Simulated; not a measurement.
EuMn₂As₂

The computed numbers are results of r²SCAN, scalar-relativistic (collinear spin) in a plane-wave PAW code at 500 eV, Γ-centred 8×8×4 mesh, 0.05 eV Gaussian smearing. The datasets are the program's generated set soft_2.

```yaml
crystal:
  lattice:
    - [4.25648, 0.00000, 0.00000]
    - [-2.12824, 3.68622, 0.00000]
    - [0.00000, 0.00000, 7.07655]
  atoms:
    - { symbol: Eu, position: [0.00000, 0.00000, 0.00292] }
    - { symbol: Mn, position: [0.33333, 0.66667, 0.61833] }
    - { symbol: Mn, position: [0.66667, 0.33333, 0.37915] }
    - { symbol: As, position: [0.33333, 0.66667, 0.26365] }
    - { symbol: As, position: [0.66667, 0.33333, 0.73594] }
```

The chain of runs began from a cell as deposited in COD, expanded in volume.

Magnetic state: ferrimagnetic, site spin moments Eu 6.80; Mn 4.04, -4.02 μB.

The run above is the reference. The same cell was run again with other input settings; several of them aren't fit for production, so the rows show the settings' effect and aren't properties of the material.

| keys changed | outcome | ΔE (meV/atom) | P (GPa) | gap on the mesh (eV) | cell moment (μB) | largest force component (eV/Å) | SCF iterations | rough core-seconds | new warnings |
| --- | --- | --- | --- | --- | --- | --- | --- | --- | --- |
| none (reference) | converged | 0.0 | 0.0 | metal | 7.00 | 0.006 | – | – | – |
| scf.occupations.width: 0.05 → null; scf.occupations.method: "gaussian" → "tetrahedron" | converged | 0.0 | 0.0 | metal | 7.00 | 0.010 | 23 | 210 | band table not solved further; tetrahedron derivatives may miss energy slope |
| hamiltonian.pseudopotentials: {"kind": "nc", "accuracy": "standard"} | refused | – | – | – | – | – | 0 | 0.1 | – |
| basis.xc_grid: 3 | converged | 0.0 | 0.0 | metal | 7.00 | 0.006 | 22 | 210 | – |
| scf.convergence.dr2_threshold: 1e-05 | converged | 0.0 | 0.0 | metal | 7.00 | 0.006 | 18 | 210 | force scf threshold loose; stress scf threshold loose |

ΔE is the energy with the smearing extrapolated to zero. It is left out where the change alters the Hamiltonian or the spin treatment. The varied runs start from atomic densities (corrected by the program's trained start where that serves), with the default search for lower states unless a row changes it, while the reference went on from a saved state, so a magnet may end in another state whatever the setting.

Q: What happens with these changes: kpoints.mp_grid.grid: [8, 8, 4] → [6, 6, 3]?

A: outcome converged, ΔE (meV/atom) 0.4, P (GPa) 0.0, gap on the mesh (eV) metal, cell moment (μB) 7.00, largest force component (eV/Å) 0.005, SCF iterations 21, rough core-seconds 110.

Q: What happens with these changes: hamiltonian.dispersion: "d3bjatm"; scf.occupations.method: "gaussian" → "fermi_dirac"; kpoints.mp_grid.grid: [8, 8, 4] → [10, 10, 5]?

A: outcome converged, P (GPa) -0.8, gap on the mesh (eV) metal, cell moment (μB) 6.99, largest force component (eV/Å) 0.043, SCF iterations 22, rough core-seconds 400, new warnings dispersion switch in reach.

The pair part of a dispersion correction pulls inward (a three-body part mostly pushes out), and in metals and ionic crystals with large ions it often overbinds.

1 further run (cut off, refused for memory, with changed atoms or starts, or in doubt) is left out.

Of the reference: Without a U the 4f levels of Eu lie too near the Fermi level, so their share of the states there, and what hangs on it, is overstated. No spin–orbit coupling, a notable omission for heavy elements. The run wasn't fully tested for a lower electronic state. Site moments are of spin, integrated over atomic spheres.

Hardware used for the timed runs behind this: 4 threads of Arm Neoverse V2. The hosts were shared with other jobs. The program was a development build.
